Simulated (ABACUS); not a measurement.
A run of ABACUS 3.10.1 is set up as follows.

INPUT

```
INPUT_PARAMETERS
suffix              ReSe2
calculation         scf
basis_type          pw
pseudo_dir          ./
symmetry            1
dft_functional      pbe
ecutwfc             87
pseudo_rcut         7
nspin               1
nbands              113
ks_solver           dav
smearing_method     fd
smearing_sigma      0.00367493
scf_thr             1e-08
scf_nmax            100
mixing_type         broyden
mixing_beta         0.7
cal_force           1
cal_stress          1
kpar                4
```

The input STRU:

```
ATOMIC_SPECIES
Re 186.2070 Re.upf
Se 78.9710 Se.upf

LATTICE_CONSTANT
1.8897261246

LATTICE_VECTORS
6.6065000000 0.0000000000 0.0000000000
-3.2505440691 5.8810702610 0.0000000000
-1.7331874072 -1.2020717223 6.3879812794

ATOMIC_POSITIONS
Direct

Re
0.0
4
0.2526000000 0.6973000000 0.5057000000 1 1 1
0.7474000000 0.3027000000 0.4943000000 1 1 1
0.6962000000 0.6980000000 0.5063000000 1 1 1
0.3038000000 0.3020000000 0.4937000000 1 1 1

Se
0.0
8
0.0107000000 0.8779000000 0.2911000000 1 1 1
0.9893000000 0.1221000000 0.7089000000 1 1 1
0.0170000000 0.6380000000 0.7780000000 1 1 1
0.9830000000 0.3620000000 0.2220000000 1 1 1
0.5125000000 0.6400000000 0.7772000000 1 1 1
0.4875000000 0.3600000000 0.2228000000 1 1 1
0.5107000000 0.8779000000 0.2911000000 1 1 1
0.4893000000 0.1221000000 0.7089000000 1 1 1
```

The input KPT:

```
K_POINTS
0
Gamma
5 5 4 0 0 0
```

Potentials or basis: PseudoDojo NC SR 0.4.1 PBE standard, plane waves.

Command:

```bash
$ OMP_NUM_THREADS=1 mpirun -np 4 abacus > log
```

Task: Estimate the pressure.

Result: 7.4 GPa.

Task: Predict the band gap on the k mesh.

Result: 0.72 eV, indirect (least direct gap 0.89 eV).

Stress tensor (GPa, compression positive):
```
 5.44 -1.19  1.30
-1.19  7.38 -2.65
 1.30 -2.65  9.28
```

Caveat: spin-orbit coupling is left out, which moves the levels of the heavy elements; an odd mesh through Γ misses points on the zone boundary, where band edges often lie; forces of over 1 eV/Å show positions far from the minimum, so gaps and moduli don't describe the material at rest. PBE gaps usually lie below the measured ones, often by a third to a half.

Timing: the PBE single point behind this (12 atoms in its input) took 13 min (wall time) on 4 MPI ranks of Intel Xeon 6975P-C (Granite Rapids). The host was shared, so the time is rough.
